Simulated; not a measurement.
Input, command and steps of a relaxation.

```yaml
crystal:
  lattice:
    - [4.32, 0.0, 0.0]
    - [0.0, 5.49, 0.0]
    - [0.0, 0.0, 4.74]
  atoms:
    - { symbol: Cu, position: [0.5, 0.0, 0.333] }
    - { symbol: Cu, position: [0.0, 0.5, 0.667] }
    - { symbol: Cu, position: [0.0, 0.25, 0.167] }
    - { symbol: Cu, position: [0.0, 0.75, 0.167] }
    - { symbol: Cu, position: [0.5, 0.75, 0.833] }
    - { symbol: Cu, position: [0.5, 0.25, 0.833] }
    - { symbol: Sn, position: [0.0, 0.0, 0.667] }
    - { symbol: Sn, position: [0.5, 0.5, 0.333] }
basis:
  ecutwfc: 420
kpoints:
  mp_grid: { grid: [8, 8, 8] }
hamiltonian:
  xc: pbesol
scf:
  occupations: { method: gaussian, width: 0.1 }
output:
  forces: true
  stress: true
  eigenvalues: true
relax:
  adjacent_minimum: "off"
  f_tol: 0.01
  max_steps: 40
```

```bash
dft run input.yaml --threads 2 --pin off --max-ram 5120MiB --backend cpu --events-out ev --progress --plain --runs-dir out
```

Computed with DFT PBEsol, scalar-relativistic, plane waves, PAW.

Of 5 frames 4 are shown, positions in Å and forces in eV/Å; the SCF threshold varies from step to step.

```xyz
8
Lattice="4.3200 0.0000 0.0000 0.0000 5.4900 0.0000 0.0000 0.0000 4.7400" Properties=species:S:1:pos:R:3:forces:R:3 pbc="T T T" step=1 free_energy_over_end_meV_per_atom=13.45
Cu    2.1600    0.0000    1.5784    0.0000    0.0000   -0.5076
Cu    0.0000    2.7450    3.1616    0.0000    0.0000    0.5076
Cu    0.0000    1.3725    0.7916    0.0000   -0.0565   -0.3139
Cu    0.0000    4.1175    0.7916    0.0000    0.0565   -0.3139
Cu    2.1600    4.1175    3.9484    0.0000   -0.0565    0.3139
Cu    2.1600    1.3725    3.9484    0.0000    0.0565    0.3139
Sn    0.0000    0.0000    3.1616    0.0000    0.0000    0.2301
Sn    2.1600    2.7450    1.5784    0.0000    0.0000   -0.2301
8
Lattice="4.3200 0.0000 0.0000 0.0000 5.4900 0.0000 0.0000 0.0000 4.7400" Properties=species:S:1:pos:R:3:forces:R:3 pbc="T T T" step=2 free_energy_over_end_meV_per_atom=6.45
Cu    2.1600    0.0000    1.5354    0.0000    0.0000   -0.3236
Cu    0.0000    2.7450    3.2046    0.0000    0.0000    0.3236
Cu    0.0000    1.3700    0.7727    0.0000   -0.0388   -0.1605
Cu    0.0000    4.1200    0.7727    0.0000    0.0388   -0.1605
Cu    2.1600    4.1150    3.9673    0.0000   -0.0388    0.1605
Cu    2.1600    1.3750    3.9673    0.0000    0.0388    0.1605
Sn    0.0000    0.0000    3.1708    0.0000    0.0000   -0.0249
Sn    2.1600    2.7450    1.5692    0.0000    0.0000    0.0249
8
Lattice="4.3200 0.0000 0.0000 0.0000 5.4900 0.0000 0.0000 0.0000 4.7400" Properties=species:S:1:pos:R:3:forces:R:3 pbc="T T T" step=3 free_energy_over_end_meV_per_atom=0.42
Cu    2.1600    0.0000    1.4379    0.0000    0.0000   -0.0085
Cu    0.0000    2.7450    3.3021    0.0000    0.0000    0.0085
Cu    0.0000    1.3689    0.7378    0.0000   -0.0405    0.0385
Cu    0.0000    4.1211    0.7378    0.0000    0.0405    0.0385
Cu    2.1600    4.1139    4.0022    0.0000   -0.0405   -0.0385
Cu    2.1600    1.3761    4.0022    0.0000    0.0405   -0.0385
Sn    0.0000    0.0000    3.1373    0.0000    0.0000   -0.1305
Sn    2.1600    2.7450    1.6027    0.0000    0.0000    0.1305
8
Lattice="4.3200 0.0000 0.0000 0.0000 5.4900 0.0000 0.0000 0.0000 4.7400" Properties=species:S:1:pos:R:3:forces:R:3 pbc="T T T" step=5 free_energy_over_end_meV_per_atom=0.00
Cu    2.1600    0.0000    1.4240    0.0000    0.0000   -0.0026
Cu    0.0000    2.7450    3.3160    0.0000    0.0000    0.0026
Cu    0.0000    1.3607    0.7386    0.0000   -0.0047    0.0028
Cu    0.0000    4.1293    0.7386    0.0000    0.0047    0.0028
Cu    2.1600    4.1057    4.0014    0.0000   -0.0047   -0.0028
Cu    2.1600    1.3843    4.0014    0.0000    0.0047   -0.0028
Sn    0.0000    0.0000    3.1193    0.0000    0.0000   -0.0021
Sn    2.1600    2.7450    1.6207    0.0000    0.0000    0.0021
```

Time: 77 s on 2 threads of AMD EPYC 9R45 96-Core Processor (Zen 5) (shared host), peak memory 1.1 GiB.